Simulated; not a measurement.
MnAu: which magnetic state is lowest?

Theory: DFT PBE, scalar-relativistic, plane waves, PAW.

```
Mn Au
1.0
     3.18872    0.00000    0.00000
     0.00000    3.18872    0.00000
     0.00000    0.00000    3.30986
Mn Au
1 1
Direct
  0.50000 0.50000 0.50000
  0.00000 0.00000 0.00000
```

```
plane-wave cutoff                               : 420 eV
Γ-centred k-mesh                                : 14×14×12
occupation rule                                 : Gaussian smearing, 0.1 eV
list of starting moments (μB, in atom order)    : 4 0
check for lower electronic states after the SCF : off
```

Each order was relaxed in cell and atoms. Site moments are spin moments in atom-centred spheres that scale with the neighbour distance. The states are those that the runs reached from these starts; a lower one can exist. No antiferromagnetic start is among these.

Task: Order the starts by the energy of the state that they reach, lowest first.
A. no spin
B. ferromagnetic

Result: B (0.00 meV/atom), A (569 meV/atom).

| start | ends | energy above lowest (meV/atom) | site moments (μB) | gap on mesh (eV) | volume (Å³/atom) |
| --- | --- | --- | --- | --- | --- |
| no spin | non-magnetic | 569 | none over 0.05 | metal | 14.35 |
| ferromagnetic | ferromagnetic | 0.00 | Mn +3.95, Au +0.09 | metal | 16.63 |

Cost: 2 runs of about 5 core-minutes in all, on Arm Neoverse V1 (shared hosts).